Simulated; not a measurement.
Runs of the program on CuPt. Symmetry: R-3m, No. 166, trigonal system. Conventional cell: a = 2.725 Å, b = 2.725 Å, c = 12.733 Å, α = 90.00°, β = 90.00°, γ = 120.00°. Pt (site symmetry -3m) is surrounded by 6 Cu at 2.64 Å and 6 Pt at 2.72 Å. Cu (site symmetry -3m) is surrounded by 6 Pt at 2.64 Å and 6 Cu at 2.72 Å. The cell comes from a database or a generator and needn't be the stable form of this composition.

```tsv
task	spin	cell	target pressure (GPa)	points for each segment of the path	gap on the mesh (eV)	pressure (GPa)
relaxation of cell and atoms	off	relaxed to 2 GPa	2	-	none	2.0
relaxation of cell and atoms	off	relaxed	0	-	none	0.0
relaxation of cell and atoms	off	relaxed to 30 GPa	30	-	none	30.0
relaxation of cell and atoms	off	relaxed to 5 GPa	5	-	none	5.0
band structure	SOC, no magnetisation	as given	-	14	none	(a)
band structure	off	as given	-	14	none	-0.4
relaxation of cell and atoms	off	relaxed to 10 GPa	10	-	none	10.0
relaxation of cell and atoms	off	relaxed to 20 GPa	20	-	none	20.0
```

Alike in all rows: level r2SCAN; potentials or basis built-in PAW; k mesh 11 × 11 × 11; cutoff (eV) 500; smearing fermi-dirac 0.05 eV.

Task: Estimate the missing entries.

Result: (a) -0.8.

Caveats: the PAW data sets come from PBE, with cores solved anew for the run's functional, which leaves a small shift of forces and pressure; the plane-wave basis is chosen anew once the cell has moved, so the energies of steps on either side of that aren't comparable (some runs); spin-orbit coupling is left out, which moves the levels of the heavy elements (some runs).

A k mesh can miss the band edges, and rows without SOC leave out spin-orbit coupling on Pt.

A gap of «none» marks a metal or a gap under the smearing width.

Wall times with 2 atoms in the input: r2SCAN band structure, 9.1 s; r2SCAN cell relaxation (6 runs), 22 to 45 s each; r2SCAN band structure with spin-orbit coupling, 68 s. They ran on 2 threads of Arm Neoverse V2. Launch command: `dft run input.yaml --threads 2 --pin off --max-ram 5632MiB --backend cpu --events-out ev --progress --plain --runs-dir out`. This isn't a like-for-like benchmark. The hosts were shared, and the program was a development build.
